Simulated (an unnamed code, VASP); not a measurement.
Two plane-wave programs on CsH

Contents of INCAR:

```
SYSTEM = CsH
PREC = Accurate
ENCUT = 520
EDIFF = 1E-7
ISMEAR = -1
SIGMA = 0.05
LREAL = .FALSE.
LASPH = .TRUE.
NELM = 100
ALGO = Normal
ISIF = 2
LWAVE = .FALSE.
LCHARG = .FALSE.
GGA = PS
NBANDS = 12
```

Contents of KPOINTS:

```
Automatic mesh
0
G
  7 7 7
  0 0 0
```

Contents of POSCAR:

```
CsH
1.0
    0.0000000000      3.2299521794      3.2299521794
    3.2299521794      0.0000000000      3.2299521794
    3.2299521794      3.2299521794      0.0000000000
Cs H
1 1
Direct
    0.0000000000      0.0000000000      0.0000000000
    0.5000000000      0.5000000000      0.5000000000
```

File input.yaml:

```yaml
crystal:
  lattice:
    - [0.0, 3.2299521794, 3.2299521794]
    - [3.2299521794, 0.0, 3.2299521794]
    - [3.2299521794, 3.2299521794, 0.0]
  atoms:
    - { symbol: Cs, position: [0.0, 0.0, 0.0] }
    - { symbol: H, position: [0.5, 0.5, 0.5] }
hamiltonian:
  xc: pbesol
  pseudopotentials: { kind: paw }
kpoints:
  mp_grid: { grid: [7, 7, 7] }
scf:
  occupations: { method: fermi_dirac, width: 0.05 }
output:
  forces: true
  stress: true
  eigenvalues: true
  write_density: true
  write_potential: true
  elf: true
  volumetric_format: npy
```

Change from the starting cell: volume scaled by 1.04.

Alike in both runs: task single point; functional PBEsol; k mesh 7 × 7 × 7; occupations fermi-dirac, width 0.05 eV; no spin polarisation.

|  | VASP | unnamed code |
| --- | --- | --- |
| version | VASP 6.6.1 | unnamed code |
| potentials or method | VASP PAW PBE potentials, release 64 (Cs_sv, H) | unnamed-code PAW |
| plane-wave cutoff (eV) | 520 | 420 |
| valence electrons in the cell | 10 | 10 |

The unnamed code gave:

| Property | Result |
| --- | --- |
| gap on the k mesh at the Fermi level (eV) | 2.45 |
| least direct gap on the mesh (eV) | 2.45 |
| pressure (GPa) | -0.8 |

Question: Estimate VASP's values.

Answer: gap on the k mesh at the Fermi level (eV): 2.43; least direct gap on the mesh (eV): 2.43; pressure (GPa): -0.8.

Caveats: spin-orbit coupling is left out, which moves the levels of the heavy elements; the PAW data sets were made with another functional, which shifts forces and pressure a little (VASP); an odd mesh through Γ misses points on the zone boundary, where band edges often lie (VASP); odd divisions of the mesh miss points on the zone boundary, where band edges often lie, so the gap on the mesh can be too wide (unnamed code); the PAW data sets come from PBE, with cores solved anew for the run's functional, which leaves a small shift of forces and pressure (unnamed code).

Run times:

|  | VASP | unnamed code |
| --- | --- | --- |
| wall time | not given | 0.76 s |
| run on | 1 core | 2 threads |
| processor | Intel Xeon Platinum 8375C (Ice Lake) | Arm Neoverse V2 |
| launch command | `mpirun -np 1 vasp_std > vasp.out` | `dft run input.yaml --threads 2 --pin off --max-ram 5632MiB --backend cpu --events-out ev --progress --plain --runs-dir out` |

Each run was timed once on a host shared with other jobs, which can slow it. A time includes anything else that the run computed. The unnamed code was a development build.
